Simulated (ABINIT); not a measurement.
Li2S:

```
S Li
1.0
     0.00000    2.84450    2.84450
     2.84450    0.00000    2.84450
     2.84450    2.84450    0.00000
S Li
1 2
Direct
  0.00000 0.00000 0.00000
  0.75000 0.75000 0.75000
  0.25000 0.25000 0.25000
```

Base run:

- Program: ABINIT 10.8.3 (patched build)
- Functional: LDA
- Potentials or basis: PseudoDojo NC SR LDA v0.4.1 standard
- Cutoff: 816 eV
- k mesh: 6 × 6 × 6
- Occupations: fermi-dirac, width 0.05 eV
- Spin: no spin polarisation

Its results: band gap on the k mesh 3.17 eV, indirect (least direct gap 4.08 eV).

**Question.** The run is repeated on the same cell with these changes: functional from LDA to PBE; potentials or basis from PseudoDojo NC SR LDA v0.4.1 standard to PseudoDojo NC SR PBE v0.4.1 standard. What comes out?

**Answer.** Band gap on the k mesh 3.39 eV, indirect (least direct gap 4.29 eV).

A k mesh can miss the band edges.

Wall time of the runs with 3 atoms in the input: LDA single point, 8.5 s; PBE single point, 10 s. They ran on one thread of Arm Neoverse V2. The times give a sense of scale, and aren't a controlled comparison. The hosts were shared, so the times are rough.
